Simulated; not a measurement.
The system is AlRh.

```xyz
2
Lattice="2.9773 0.0000 0.0000 0.0000 2.9773 0.0000 0.0000 0.0000 2.9773" Properties=species:S:1:pos:R:3 pbc="T T T"
Rh    1.4887    1.4887    1.4887
Al    0.0000    0.0000    0.0000
```

The cell comes from a database or a generator and needn't be the stable form of this composition.

| Item | Value |
| --- | --- |
| Program | unnamed code |
| Task | relaxation of cell and atoms |
| Functional | PBE |
| Potentials or basis | built-in PAW |
| Cutoff | 420 eV (not typed: the program's choice for these potentials) |
| k mesh | 9 × 9 × 9 |
| Occupations | fermi-dirac, width 0.05 eV |
| Spin | no spin polarisation |

At the start: volume 13.20 Å³/atom.

Question: Where does the relaxation end?

Answer: It ends after 4 steps and the volume is 13.51 Å³/atom (+2.4 %); space group Pm-3m (No. 221, to 0.05 Å).

Step by step:
```
step  energy change (eV)  largest force (eV/Å)  volume (Å³)
   1              0.0000                0.0000        26.39
   2             -0.0087                0.0000        27.11
   3             -0.0089                0.0000        27.02
   4             -0.0093                0.0000        27.02
```

Final structure:
```
Rh Al
1.0
     3.00081    0.00000    0.00000
     0.00000    3.00081    0.00000
     0.00000    0.00000    3.00081
Rh Al
1 1
Cartesian
  1.5004 1.5004 1.5004
  0.0000 0.0000 0.0000
```

Caveat: the plane-wave basis is chosen anew once the cell has moved, so the energies of steps on either side of that aren't comparable.

The PBE cell relaxation behind this (2 atoms in its input) took 1.6 s of wall time on 2 threads of Intel Xeon Platinum 8375C (Ice Lake), with a peak memory of 0.36 GiB. The command was `dft run input.yaml --threads 2 --pin off --max-ram 5632MiB --backend cpu --events-out ev --progress --plain --runs-dir out`. The host was shared with other jobs. The program was a development build.
